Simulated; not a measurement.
An input (plane waves, PAW) for InAg3 that has something wrong with it:

```yaml
crystal:
  lattice:
    - [4.2312464204, 0.0, 0.0]
    - [0.0, 4.2312464204, 0.0]
    - [0.0, 0.0, 4.2312464204]
  atoms:
    - { symbol: In, position: [0.0, 0.0, 0.0] }
    - { symbol: Ag, position: [0.0, 0.5, 0.5] }
    - { symbol: Ag, position: [0.5, 0.0, 0.5] }
    - { symbol: Ag, position: [0.5, 0.5, 0.0] }
basis:
  ecutwfc: 420
  ecutrho_ratio: 4
kpoints:
  mp_grid: { grid: [8, 8, 8] }
hamiltonian:
  xc: pbe
scf:
  max_iter: 80
output:
  forces: true
  stress: true
```

Launched as:
```sh
dft run input.yaml --threads 4 --pin off --max-ram 7168MiB --backend cpu --events-out ev --progress --plain --runs-dir out
```

What is wrong with it?

No occupation method. Against the sound input: scf.occupations: {"method": "gaussian", "width": 0.05} → null (the cap on iterations is only a precaution).

What the program printed:

```
Error: YAML parse error: `scf.occupations.method` is required: fixed only where the cell keeps a band gap throughout the run, explicit beside scf.occupations.values (under evaluate: without them), else a smearing such as fermi_dirac (scf.occupations.width is optional; its entry in the input reference gives the default)
```

The input was refused before any iteration. Cost: 0.02 s on 4 threads of Arm Neoverse V2, on a shared host, peak memory 0.021 GiB. The run before the change (PBE, 420 eV, 8×8×8 mesh) gave:

| run | P (GPa) | gap on the mesh (eV) | cell moment (μB) | largest force component (eV/Å) |
| --- | --- | --- | --- | --- |
| sound | 0.1 | metal | – | 0.000 |

The chain of runs began from a cell as deposited in COD, expanded in volume.
